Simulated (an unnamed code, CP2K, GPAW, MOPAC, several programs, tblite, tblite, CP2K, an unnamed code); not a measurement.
# WSe2: cheap methods against density-functional theory, part 1 of 2

WSe2 is computed with 7 methods, from the cheapest up to r2SCAN.

Method: no spin polarisation, static lattice; gaps from single points on the cell relaxed beforehand with r²SCAN+rVV10, in tblite, CP2K, the unnamed code (versions at each run).

**Measured values to compare with.**

“Time-resolved XUV ARPES with tunable 24–33 eV laser pulses at 30 meV resolution”, 2019, pmc:6684652 reports, for a bulk crystal of WSe2: band gap 1.3 eV (indirect).

The runs below are set against these values where they give the same quantity.

## (1) The structure to begin with

Symmetry: P6_3/mmc, No. 194, hexagonal system. Conventional cell: a = 3.300 Å, b = 3.300 Å, c = 13.149 Å, α = 90.00°, β = 90.00°, γ = 120.00°. Around W (site symmetry -6m2) lie 6 Se at 2.53 Å. Se (site symmetry 3m) has 3 W at 2.53 Å as nearest neighbours.

Structure file:

```cif
data_structure
_symmetry_space_group_name_H-M 'P 1'
_symmetry_Int_Tables_number 1
_cell_length_a 3.2997
_cell_length_b 3.2997
_cell_length_c 13.1485
_cell_angle_alpha 90.000
_cell_angle_beta 90.000
_cell_angle_gamma 120.000
_cell_volume 123.98
loop_
_atom_site_label
_atom_site_type_symbol
_atom_site_fract_x
_atom_site_fract_y
_atom_site_fract_z
_atom_site_occupancy
W1 W 0.66667 0.33333 0.75000 1
W2 W 0.33333 0.66667 0.25000 1
Se1 Se 0.33333 0.66667 0.87666 1
Se2 Se 0.66667 0.33333 0.37666 1
Se3 Se 0.33333 0.66667 0.62334 1
Se4 Se 0.66667 0.33333 0.12334 1
```

The structure type (database structure) is imposed and need not be the compound's stable one.

## (2) GFN1-xTB (tight binding, tblite 0.8.0)

Input file run.py:

```python
import json
from ase import Atoms
from ase.build import make_supercell
from ase.units import Bohr, GPa, Hartree
from tblite.interface import Calculator

atoms = Atoms(['W', 'W', 'Se', 'Se', 'Se', 'Se'],
              cell=[[3.29966835, 0.0, 0.0], [-1.64983418, 2.85759662, 0.0], [0.0, 0.0, 13.14853464]],
              scaled_positions=[[0.666666667, 0.333333333, 0.75], [0.333333333, 0.666666667, 0.25], [0.333333333, 0.666666667, 0.87666154], [0.666666667, 0.333333333, 0.37666154], [0.333333333, 0.666666667, 0.62333846], [0.666666667, 0.333333333, 0.12333846]],
              pbc=True)
cluster = make_supercell(atoms, [[3, 0, 0], [0, 3, 0], [0, 0, 1]])
calc = Calculator('GFN1-xTB', cluster.numbers, cluster.positions / Bohr, lattice=cluster.cell[:] / Bohr, periodic=cluster.pbc)
calc.set('temperature', 0.02 / Hartree)
calc.set('max-iter', 150)
res = calc.singlepoint()
levels = res.get('orbital-energies') * Hartree
nv = round(res.get('orbital-occupations').sum() / 2)
cells = len(cluster) // len(atoms)
out = {'energy_per_cell': res.get('energy') * Hartree / cells, 'homo': levels[nv - 1], 'lumo': levels[nv],
       'stress': (-res.get('virial') * Hartree / cluster.get_volume() / GPa).tolist(), 'charges': res.get('charges')[:len(atoms)].tolist(), 'electrons': 2 * nv / cells}
json.dump(out, open('results.json', 'w'))
for key, value in out.items():
    print(key, value)
```

The run is started by

```bash
> python run.py
```

The log of the run:

```text
------------------------------------------------------------
  cycle        total energy    energy error   density error
------------------------------------------------------------
      1     -164.4313777922  -1.6428330E+02   7.0861242E-01
      2     -164.4257658758   5.6119164E-03   4.3398758E-01
      3     -164.0829325138   3.4283336E-01   1.5269861E-01
      4     -164.4370364754  -3.5410396E-01   2.1260884E-02
      5     -164.4392700355  -2.2335601E-03   8.7138537E-03
      6     -164.4399469788  -6.7694332E-04   2.0852208E-04
      7     -164.4399497330  -2.7541421E-06   9.2327447E-05
      8     -164.4399500216  -2.8861871E-07   2.4102307E-05
      9     -164.4399500228  -1.1796146E-09   1.5065272E-05
------------------------------------------------------------

energy_per_cell -497.182106433016
homo -7.9606247867346145
lumo -5.971982315149259
stress [[-1.3261786175118626, -7.6386542584697e-05, -2.3462684793896874e-07], [-7.638654258433443e-05, -1.326267272953061, 1.3546197291125284e-07], [-2.3462684797032585e-07, 1.3546197343626546e-07, -3.8901781613438144]]
charges [0.13654522158121907, 0.13654522158083082, -0.0682584223948345, -0.06825863408401163, -0.0682586340841147, -0.06825842239453253]
electrons 36.0
```

Gap 1.99 eV; pressure -2.2 GPa. The 54 atoms of the cluster fold only a few k-points onto the zone centre, so gap and energy may not be converged in the cluster's size.

Further single points at scaled volumes (the reference cell, shape and fractional coordinates held; logs not shown):

```
volume (Å³/atom)  energy (meV/atom, from the lowest)
           18.18                               103.2
           19.42                                12.5
           20.66                                 0.0
           21.90                                39.5
           23.14                               114.1
```

A third-order Birch-Murnaghan fit gives V₀ = 20.28 Å³ an atom and B₀ = 124 GPa, with shape and fractional coordinates held. In a layered crystal such scaling stretches the stiff bonds within the layers too, so it hides the weak binding between them.

## (3) GFN2-xTB (tight binding, tblite 0.8.0)

Input file run.py:

```python
import json
from ase import Atoms
from ase.build import make_supercell
from ase.units import Bohr, GPa, Hartree
from tblite.interface import Calculator

atoms = Atoms(['W', 'W', 'Se', 'Se', 'Se', 'Se'],
              cell=[[3.29966835, 0.0, 0.0], [-1.64983418, 2.85759662, 0.0], [0.0, 0.0, 13.14853464]],
              scaled_positions=[[0.666666667, 0.333333333, 0.75], [0.333333333, 0.666666667, 0.25], [0.333333333, 0.666666667, 0.87666154], [0.666666667, 0.333333333, 0.37666154], [0.333333333, 0.666666667, 0.62333846], [0.666666667, 0.333333333, 0.12333846]],
              pbc=True)
cluster = make_supercell(atoms, [[3, 0, 0], [0, 3, 0], [0, 0, 1]])
calc = Calculator('GFN2-xTB', cluster.numbers, cluster.positions / Bohr, lattice=cluster.cell[:] / Bohr, periodic=cluster.pbc)
calc.set('temperature', 0.02 / Hartree)
calc.set('max-iter', 150)
res = calc.singlepoint()
levels = res.get('orbital-energies') * Hartree
nv = round(res.get('orbital-occupations').sum() / 2)
cells = len(cluster) // len(atoms)
out = {'energy_per_cell': res.get('energy') * Hartree / cells, 'homo': levels[nv - 1], 'lumo': levels[nv],
       'stress': (-res.get('virial') * Hartree / cluster.get_volume() / GPa).tolist(), 'charges': res.get('charges')[:len(atoms)].tolist(), 'electrons': 2 * nv / cells}
json.dump(out, open('results.json', 'w'))
for key, value in out.items():
    print(key, value)
```

The run is started by

```bash
> python run.py
```

The log of the run:

```text
------------------------------------------------------------
  cycle        total energy    energy error   density error
------------------------------------------------------------
      1     -159.4635250566  -1.6000814E+02   5.9641071E-01
      2     -69.58511692633   8.9878408E+01   3.5528201E+00
      3     -158.1164865780  -8.8531370E+01   1.9837593E-01
      4     -151.7889364366   6.3275501E+00   4.7907613E-01
      5     -162.5811432083  -1.0792207E+01   1.1068191E-01
      6     -162.6073395782  -2.6196370E-02   3.9622967E-02
      7     -162.6344307033  -2.7091125E-02   1.9019371E-02
      8     -162.6395556283  -5.1249251E-03   2.3800803E-02
      9     -162.6596345772  -2.0078949E-02   5.2370553E-03
     10     -162.6597986859  -1.6410872E-04   3.4791276E-03
     11     -162.6597400067   5.8679181E-05   3.4806190E-03
     12     -162.6595209835   2.1902324E-04   3.5321528E-03
     13     -162.6595000940   2.0889531E-05   3.2982241E-03
     14     -162.6595544607  -5.4366751E-05   3.0526701E-03
     15     -162.6596386823  -8.4221571E-05   2.7564884E-03
     16     -162.6599696978  -3.3101551E-04   1.4003730E-03
     17     -162.6599999601  -3.0262338E-05   1.2708507E-03
     18     -162.6601189956  -1.1903550E-04   6.0892701E-04
     19     -162.6601445445  -2.5548826E-05   1.7672811E-04
     20     -162.6601449896  -4.4516003E-07   1.8119327E-04
     21     -162.6601455082  -5.1856611E-07   1.3352337E-04
     22     -162.6601462410  -7.3280037E-07   5.5943724E-05
     23     -162.6601462921  -5.1161464E-08   4.5135989E-05
     24     -162.6601463136  -2.1465780E-08   4.5685334E-05
     25     -162.6601463849  -7.1281590E-08   3.3951655E-06
------------------------------------------------------------

energy_per_cell -491.8008926732798
homo -9.293933057558952
lumo -8.374428737516022
stress [[2.6730916610680007, -9.860379281332046e-06, 1.5611584745050626e-09], [-9.86037928136068e-06, 2.6730821023860076, 3.776986418065986e-09], [1.561158537747009e-09, 3.7769864288975194e-09, -1.6044233523776756]]
charges [0.03824946244124916, 0.038249443413168493, -0.019123840903411828, -0.01912269973716489, -0.0191227016518071, -0.019123839043952234]
electrons 36.0
```

Hardware: 1 thread of Arm Neoverse V2, shared host.

Gap 0.92 eV; pressure 1.2 GPa. The 54 atoms of the cluster fold only a few k-points onto the zone centre, so gap and energy may not be converged in the cluster's size.

Further single points at scaled volumes (the reference cell, shape and fractional coordinates held; logs not shown):

```
volume (Å³/atom)  energy (meV/atom, from the lowest)
           18.18                               123.8
           19.42                                32.5
           20.66                                 0.0
           21.90                                 7.1
           23.14                                38.4
```

A third-order Birch-Murnaghan fit gives V₀ = 21.00 Å³ an atom and B₀ = 74 GPa, with shape and fractional coordinates held. In a layered crystal such scaling stretches the stiff bonds within the layers too, so it hides the weak binding between them.

## (4) PBE/DZVP (small basis, CP2K 2026.2)

A small atomic basis brings errors of its own in gap and pressure, and the grid adds noise to the pressure.

Input file run.inp:

```
&GLOBAL
 PROJECT run
 RUN_TYPE ENERGY_FORCE
 PRINT_LEVEL LOW
&END GLOBAL
&FORCE_EVAL
 METHOD QS
 STRESS_TENSOR ANALYTICAL
 &DFT
  BASIS_SET_FILE_NAME BASIS_MOLOPT
  POTENTIAL_FILE_NAME GTH_POTENTIALS
  &QS
   EXTRAPOLATION USE_GUESS
  &END QS
  &MGRID
   CUTOFF 350
   REL_CUTOFF 50
  &END MGRID
  &XC
   &XC_FUNCTIONAL PBE
   &END XC_FUNCTIONAL
  &END XC
  &KPOINTS
   SCHEME MONKHORST-PACK 5 5 3
   SYMMETRY F
   FULL_GRID F
  &END KPOINTS
  &SCF
   ADDED_MOS 12
   EPS_SCF 1e-6
   MAX_SCF 80
   &DIAGONALIZATION
   &END DIAGONALIZATION
   &MIXING
    METHOD BROYDEN_MIXING
    ALPHA 0.3
   &END MIXING
   &SMEAR
    METHOD FERMI_DIRAC
    ELECTRONIC_TEMPERATURE [K] 232
   &END SMEAR
   &PRINT
    &ITERATION_INFO
    &END ITERATION_INFO
   &END PRINT
  &END SCF
  &PRINT
   &BAND_STRUCTURE
    FILE_NAME bands.bs
    ADDED_MOS 6
    &KPOINT_SET
     UNITS B_VECTOR
     SPECIAL_POINT 0.00000000 0.00000000 0.00000000
     NPOINTS 0
    &END KPOINT_SET
    &KPOINT_SET
     UNITS B_VECTOR
     SPECIAL_POINT 0.50000000 0.00000000 0.00000000
     NPOINTS 0
    &END KPOINT_SET
    &KPOINT_SET
     UNITS B_VECTOR
     SPECIAL_POINT 0.33333333 0.33333333 0.00000000
     NPOINTS 0
    &END KPOINT_SET
    &KPOINT_SET
     UNITS B_VECTOR
     SPECIAL_POINT 0.00000000 0.00000000 0.50000000
     NPOINTS 0
    &END KPOINT_SET
    &KPOINT_SET
     UNITS B_VECTOR
     SPECIAL_POINT 0.50000000 0.00000000 0.50000000
     NPOINTS 0
    &END KPOINT_SET
    &KPOINT_SET
     UNITS B_VECTOR
     SPECIAL_POINT 0.33333333 0.33333333 0.50000000
     NPOINTS 0
    &END KPOINT_SET
    &KPOINT_SET
     UNITS B_VECTOR
     SPECIAL_POINT 0.17968700 0.17968800 0.00000000
     NPOINTS 0
    &END KPOINT_SET
    &KPOINT_SET
     UNITS B_VECTOR
     SPECIAL_POINT 0.25000000 0.00000000 0.00000000
     NPOINTS 0
    &END KPOINT_SET
    &KPOINT_SET
     UNITS B_VECTOR
     SPECIAL_POINT 0.00000000 0.25000000 0.00000000
     NPOINTS 0
    &END KPOINT_SET
    &KPOINT_SET
     UNITS B_VECTOR
     SPECIAL_POINT 0.00000000 0.00000000 0.25000000
     NPOINTS 0
    &END KPOINT_SET
    &KPOINT_SET
     UNITS B_VECTOR
     SPECIAL_POINT 0.25000000 0.25000000 0.00000000
     NPOINTS 0
    &END KPOINT_SET
    &KPOINT_SET
     UNITS B_VECTOR
     SPECIAL_POINT 0.25000000 0.00000000 0.25000000
     NPOINTS 0
    &END KPOINT_SET
    &KPOINT_SET
     UNITS B_VECTOR
     SPECIAL_POINT 0.00000000 0.25000000 0.25000000
     NPOINTS 0
    &END KPOINT_SET
    &KPOINT_SET
     UNITS B_VECTOR
     SPECIAL_POINT 0.25000000 0.25000000 0.25000000
     NPOINTS 0
    &END KPOINT_SET
   &END BAND_STRUCTURE
  &END PRINT
 &END DFT
 &SUBSYS
  &CELL
   A 3.29966835 0.00000000 0.00000000
   B -1.64983418 2.85759662 0.00000000
   C 0.00000000 0.00000000 13.14853464
  &END CELL
  &COORD
   SCALED
   W 0.66666667 0.33333333 0.75000000
   W 0.33333333 0.66666667 0.25000000
   Se 0.33333333 0.66666667 0.87666154
   Se 0.66666667 0.33333333 0.37666154
   Se 0.33333333 0.66666667 0.62333846
   Se 0.66666667 0.33333333 0.12333846
  &END COORD
  &KIND W
   BASIS_SET DZVP-MOLOPT-SR-GTH
   POTENTIAL GTH-PBE
  &END KIND
  &KIND Se
   BASIS_SET DZVP-MOLOPT-SR-GTH
   POTENTIAL GTH-PBE
  &END KIND
 &END SUBSYS
 &PRINT
  &STRESS_TENSOR
  &END STRESS_TENSOR
  &FORCES
  &END FORCES
 &END PRINT
&END FORCE_EVAL
```

The run is started by

```bash
> cp2k.psmp -i run.inp
```

The log of the run (excerpt; [...] marks lines left out):

```text
[...]
 CP2K| version string:                                       CP2K version 2026.2
[...]
                             - Atoms:                                          6
[...]
                             - Spherical basis functions:                    104
[...]
 Number of electrons:                                                         52
[...]
     1 NoMix/Diag. 0.30E+00     1.52935771      -175.3562187491 -1.75E+02
[...]
    12 Broy./Diag. 0.30E+00     0.00000067      -174.3313009547  1.42E-05
  *** SCF run converged in    12 steps ***
[...]
  Overlap energy of the core charge distribution:               0.00000002555957
  Self energy of the core charge distribution:               -284.43021706525235
  Core Hamiltonian energy:                                     62.35067616194274
  Hartree energy:                                              71.57764083415897
  Exchange-correlation energy:                                -23.82940091112161
  Electronic entropic energy:                                  -0.00000000000008
  Fermi energy:                                                 0.30714729608579
  Total energy:                                              -174.33130095471273
  Total energy (extrapolated to T->0):                       -174.33130095471270
[...]
 ENERGY| Total FORCE_EVAL ( QS ) energy [hartree]           -174.331303317775820
 FORCES| Atomic forces [hartree/bohr]
 FORCES|   Atom     x               y               z               |f|
 FORCES|      1 -1.46461471E-08  3.78249486E-10 -5.24462684E-09   1.55614526E-08
 FORCES|      2  1.46458006E-08  1.70253934E-09  9.32531348E-10   1.47738868E-08
 FORCES|      3  6.49884755E-09 -2.36070223E-08  6.24312653E-03   6.24312653E-03
 FORCES|      4 -6.49884911E-09  1.73000338E-08  6.24312113E-03   6.24312113E-03
 FORCES|      5  6.49884653E-09  8.73550027E-09 -6.24312199E-03   6.24312199E-03
 FORCES|      6 -6.49885000E-09 -4.50951820E-09 -6.24312136E-03   6.24312136E-03
 FORCES| Sum    -3.51514162E-13 -2.17610869E-13  3.06762081E-12
 FORCES| Total atomic force                                       3.09535364E-12
[...]
```

Hardware: 2 threads of Arm Neoverse V2, shared host.

Gap 1.03 eV; pressure 4.0 GPa.

Further single points at scaled volumes (the reference cell, shape and fractional coordinates held; logs not shown):

```
volume (Å³/atom)  energy (meV/atom, from the lowest)
           18.18                               230.2
           19.42                                68.5
           20.66                                 0.2
           21.90                                 0.0
           23.14                                49.4
```

A third-order Birch-Murnaghan fit gives V₀ = 21.27 Å³ an atom and B₀ = 128 GPa, with shape and fractional coordinates held. In a layered crystal such scaling stretches the stiff bonds within the layers too, so it hides the weak binding between them.

## (5) PBE/SZV (small basis, CP2K 2026.2)

Input file run.inp:

```
&GLOBAL
 PROJECT run
 RUN_TYPE ENERGY_FORCE
 PRINT_LEVEL LOW
&END GLOBAL
&FORCE_EVAL
 METHOD QS
 STRESS_TENSOR ANALYTICAL
 &DFT
  BASIS_SET_FILE_NAME BASIS_MOLOPT
  POTENTIAL_FILE_NAME GTH_POTENTIALS
  &QS
   EXTRAPOLATION USE_GUESS
  &END QS
  &MGRID
   CUTOFF 350
   REL_CUTOFF 50
  &END MGRID
  &XC
   &XC_FUNCTIONAL PBE
   &END XC_FUNCTIONAL
  &END XC
  &KPOINTS
   SCHEME MONKHORST-PACK 5 5 3
   SYMMETRY F
   FULL_GRID F
  &END KPOINTS
  &SCF
   ADDED_MOS 12
   EPS_SCF 1e-6
   MAX_SCF 80
   &DIAGONALIZATION
   &END DIAGONALIZATION
   &MIXING
    METHOD BROYDEN_MIXING
    ALPHA 0.3
   &END MIXING
   &SMEAR
    METHOD FERMI_DIRAC
    ELECTRONIC_TEMPERATURE [K] 232
   &END SMEAR
   &PRINT
    &ITERATION_INFO
    &END ITERATION_INFO
   &END PRINT
  &END SCF
  &PRINT
   &BAND_STRUCTURE
    FILE_NAME bands.bs
    ADDED_MOS 6
    &KPOINT_SET
     UNITS B_VECTOR
     SPECIAL_POINT 0.00000000 0.00000000 0.00000000
     NPOINTS 0
    &END KPOINT_SET
    &KPOINT_SET
     UNITS B_VECTOR
     SPECIAL_POINT 0.50000000 0.00000000 0.00000000
     NPOINTS 0
    &END KPOINT_SET
    &KPOINT_SET
     UNITS B_VECTOR
     SPECIAL_POINT 0.33333333 0.33333333 0.00000000
     NPOINTS 0
    &END KPOINT_SET
    &KPOINT_SET
     UNITS B_VECTOR
     SPECIAL_POINT 0.00000000 0.00000000 0.50000000
     NPOINTS 0
    &END KPOINT_SET
    &KPOINT_SET
     UNITS B_VECTOR
     SPECIAL_POINT 0.50000000 0.00000000 0.50000000
     NPOINTS 0
    &END KPOINT_SET
    &KPOINT_SET
     UNITS B_VECTOR
     SPECIAL_POINT 0.33333333 0.33333333 0.50000000
     NPOINTS 0
    &END KPOINT_SET
    &KPOINT_SET
     UNITS B_VECTOR
     SPECIAL_POINT 0.17968700 0.17968800 0.00000000
     NPOINTS 0
    &END KPOINT_SET
    &KPOINT_SET
     UNITS B_VECTOR
     SPECIAL_POINT 0.25000000 0.00000000 0.00000000
     NPOINTS 0
    &END KPOINT_SET
    &KPOINT_SET
     UNITS B_VECTOR
     SPECIAL_POINT 0.00000000 0.25000000 0.00000000
     NPOINTS 0
    &END KPOINT_SET
    &KPOINT_SET
     UNITS B_VECTOR
     SPECIAL_POINT 0.00000000 0.00000000 0.25000000
     NPOINTS 0
    &END KPOINT_SET
    &KPOINT_SET
     UNITS B_VECTOR
     SPECIAL_POINT 0.25000000 0.25000000 0.00000000
     NPOINTS 0
    &END KPOINT_SET
    &KPOINT_SET
     UNITS B_VECTOR
     SPECIAL_POINT 0.25000000 0.00000000 0.25000000
     NPOINTS 0
    &END KPOINT_SET
    &KPOINT_SET
     UNITS B_VECTOR
     SPECIAL_POINT 0.00000000 0.25000000 0.25000000
     NPOINTS 0
    &END KPOINT_SET
    &KPOINT_SET
     UNITS B_VECTOR
     SPECIAL_POINT 0.25000000 0.25000000 0.25000000
     NPOINTS 0
    &END KPOINT_SET
   &END BAND_STRUCTURE
  &END PRINT
 &END DFT
 &SUBSYS
  &CELL
   A 3.29966835 0.00000000 0.00000000
   B -1.64983418 2.85759662 0.00000000
   C 0.00000000 0.00000000 13.14853464
  &END CELL
  &COORD
   SCALED
   W 0.66666667 0.33333333 0.75000000
   W 0.33333333 0.66666667 0.25000000
   Se 0.33333333 0.66666667 0.87666154
   Se 0.66666667 0.33333333 0.37666154
   Se 0.33333333 0.66666667 0.62333846
   Se 0.66666667 0.33333333 0.12333846
  &END COORD
  &KIND W
   BASIS_SET SZV-MOLOPT-SR-GTH
   POTENTIAL GTH-PBE
  &END KIND
  &KIND Se
   BASIS_SET SZV-MOLOPT-SR-GTH
   POTENTIAL GTH-PBE
  &END KIND
 &END SUBSYS
 &PRINT
  &STRESS_TENSOR
  &END STRESS_TENSOR
  &FORCES
  &END FORCES
 &END PRINT
&END FORCE_EVAL
```

The run is started by

```bash
> cp2k.psmp -i run.inp
```

The log of the run (excerpt; [...] marks lines left out):

```text
[...]
 CP2K| version string:                                       CP2K version 2026.2
[...]
                             - Atoms:                                          6
[...]
                             - Spherical basis functions:                     36
[...]
 Number of electrons:                                                         52
[...]
     1 NoMix/Diag. 0.30E+00     1.52919914      -175.0438243550 -1.75E+02
[...]
    13 Broy./Diag. 0.30E+00     0.00000035      -173.9990659128  4.83E-06
  *** SCF run converged in    13 steps ***
[...]
  Overlap energy of the core charge distribution:               0.00000002555957
  Self energy of the core charge distribution:               -284.43021706525235
  Core Hamiltonian energy:                                     64.85517283987728
  Hartree energy:                                              69.76897936863193
  Exchange-correlation energy:                                -24.19300108157316
  Electronic entropic energy:                                  -0.00000000000021
  Fermi energy:                                                 0.32858254214190
  Total energy:                                              -173.99906591275689
  Total energy (extrapolated to T->0):                       -173.99906591275678
[...]
 ENERGY| Total FORCE_EVAL ( QS ) energy [hartree]           -173.999064950297338
 FORCES| Atomic forces [hartree/bohr]
 FORCES|   Atom     x               y               z               |f|
 FORCES|      1 -1.49165578E-08 -2.17300753E-09  4.34292825E-09   1.56871503E-08
 FORCES|      2  1.49162454E-08  1.01284397E-09  4.34303264E-09   1.55686275E-08
 FORCES|      3  6.64957505E-09 -1.56670151E-09  2.97546652E-02   2.97546652E-02
 FORCES|      4 -6.64958664E-09  2.14675535E-09  2.97546665E-02   2.97546665E-02
 FORCES|      5  6.64958217E-09 -1.64986208E-09 -2.97546695E-02   2.97546695E-02
 FORCES|      6 -6.64957848E-09  2.22993109E-09 -2.97546708E-02   2.97546708E-02
 FORCES| Sum    -3.20353224E-13 -4.07139554E-14  4.55573079E-13
 FORCES| Total atomic force                                       5.58417984E-13
[...]
```

Gap 0.85 eV; pressure 14.4 GPa.

Further single points at scaled volumes (the reference cell, shape and fractional coordinates held; logs not shown):

```
volume (Å³/atom)  energy (meV/atom, from the lowest)
           18.18                               511.8
           19.42                               248.8
           20.66                                93.6
           21.90                                17.5
           23.14                                 0.0
```

A third-order Birch-Murnaghan fit gives V₀ = 22.96 Å³ an atom and B₀ = 108 GPa, with shape and fractional coordinates held. In a layered crystal such scaling stretches the stiff bonds within the layers too, so it hides the weak binding between them.

(Continued in part 2 of 2.)
